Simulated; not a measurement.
# Mechanical response of Rb$_{2}$Te (Fm-3m)

```yaml
crystal:
  lattice:
    - [0.00000, 4.21290, 4.21290]
    - [4.21290, 0.00000, 4.21290]
    - [4.21290, 4.21290, 0.00000]
  atoms:
    - { symbol: Rb, position: [0.25000, 0.25000, 0.25000] }
    - { symbol: Rb, position: [0.75000, 0.75000, 0.75000] }
    - { symbol: Te, position: [0.00000, 0.00000, 0.00000] }
```

The conventional cell has a = 8.426 Å, b = 8.426 Å, c = 8.426 Å, α = 90.00°, β = 90.00°, γ = 90.00°. Rb (atom 1) has 4 Te at 3.65 Å as nearest neighbours. Around Te (atom 3) lie 8 Rb at 3.65 Å.

Computed, not measured; unless marked otherwise by PBEsol, all-electron LAPW, scalar-relativistic. k mesh 4×4×4, strains of ±0.005, fixed occupations, basis error target 0.5 meV/atom. The cell was relaxed by PAW under this functional, which moved its volume by -5 % from the database entry's. The structure is one entry of a database and needn't be the stable phase.

The cell is cubic and carries a residual pressure of 0.03 GPa at this level. Each strain component that symmetry leaves independent is applied at ±0.005, the ions relax wherever a strain frees them, and the stress (tension positive, GPa) is read. Shears are engineering strains, γ = 2ε.

```json
{"strain": "xx", "size": "-0.005", "σxx": "-0.1380", "σyy": "-0.0757", "σzz": "-0.0757", "σyz": "0.0000", "σxz": "0.0000", "σxy": "0.0000"}
{"strain": "xx", "size": "+0.005", "σxx": "0.0743", "σyy": "0.0115", "σzz": "0.0115", "σyz": "0.0000", "σxz": "0.0000", "σxy": "0.0000"}
{"strain": "yz", "size": "-0.005", "σxx": "-0.0314", "σyy": "-0.0313", "σzz": "-0.0313", "σyz": "-0.0269", "σxz": "0.0000", "σxy": "0.0000"}
{"strain": "yz", "size": "+0.005", "σxx": "-0.0314", "σyy": "-0.0313", "σzz": "-0.0313", "σyz": "0.0269", "σxz": "0.0000", "σxy": "0.0000"}
```

A central difference gives one constant, for example C11 ≈ (0.0743 − (-0.1380))/(0.01) = 21.2 GPa; the program then imposes the crystal's symmetry on the whole matrix.

Task: What are the independent elastic constants?

Result: C11 = 21.2, C12 = 8.7, C44 = 5.4 GPa.

Task: Do they meet the Born conditions?

Result: C11 − C12 = 12.5, C11 + 2C12 = 38.7 and C44 = 5.4 GPa must all be positive, so the crystal is elastically stable; that says nothing yet of its phonons.

Task: What moduli does a random aggregate of grains have?

Result: B = (C11 + 2C12)/3 = 12.9 GPa. G_V = (C11 − C12 + 3C44)/5 = 5.7 and G_R = 5(C11 − C12)C44/(4C44 + 3(C11 − C12)) = 5.7, so G_H = 5.7 GPa. Then E = 9BG/(3B + G) = 14.9 GPa, ν = (3B − 2G)/(6B + 2G) = 0.307 and B/G = 2.25, on the ductile side of Pugh's 1.75 (a rule of thumb, made for metals; it doesn't predict ductility here).

Task: With the density of 3.315 g/cm³, how fast does sound travel, and what Debye temperature follows?

Result: 

```csv
direction,slow (m/s),middle (m/s),fast (m/s)
[100],1274,1274,2531
[110],1274,1374,2478
[111],1341,1341,2460
```

The mean of v⁻³ over directions and branches gives v_m = 1468 m/s and θ_D = (ħ/k_B) v_m (6π²n)^(1/3) = 119 K, n being atoms per volume. Young's modulus spans 14 to 16 GPa over directions, and the universal anisotropy index is 0.03.

Task: How far do the constants move if PAW replaces LAPW in the same cell?

Result: 

| constant | LAPW (GPa) | PAW (GPa) | difference |
| --- | --- | --- | --- |
| C11 | 21.2 | 21.2 | 0.0 |
| C12 | 8.7 | 8.7 | 0.0 |
| C44 | 5.4 | 5.4 | 0.0 |

Task: How far do the constants move if all-electron PAW (datasets made for the crystal) replaces LAPW in the same cell?

Result: 

```
constant  LAPW (GPa)  all-electron PAW (datasets made for the crystal) (GPa)  difference
     C11        21.2                                                    21.2         0.0
     C12         8.7                                                     8.7         0.0
     C44         5.4                                                     5.4         0.0
```

Task: How do the constants change if the ions are clamped to the homogeneous strain?

Result: Clamped values, with the change against relaxed ions: C11 = 21.2 (+0.0), C12 = 8.7 (+0.0), C44 = 8.4 (+3.0) GPa.

Keep in mind: the frozen-core PAW files of the compared runs were fitted under PBE, their cores solved anew for this functional.

Time and hardware: 4 timed runs behind this (PBEsol elastic-constant; inputs of 3 atoms) took 13 to 46 s of wall time each, on 2 threads of Arm Neoverse V2. Launch command: `dft run input.yaml --threads 2 --pin off --max-ram 5120MiB --backend cpu --events-out ev --progress --plain --runs-dir out`. The hosts were shared with other jobs. The program was a development build.
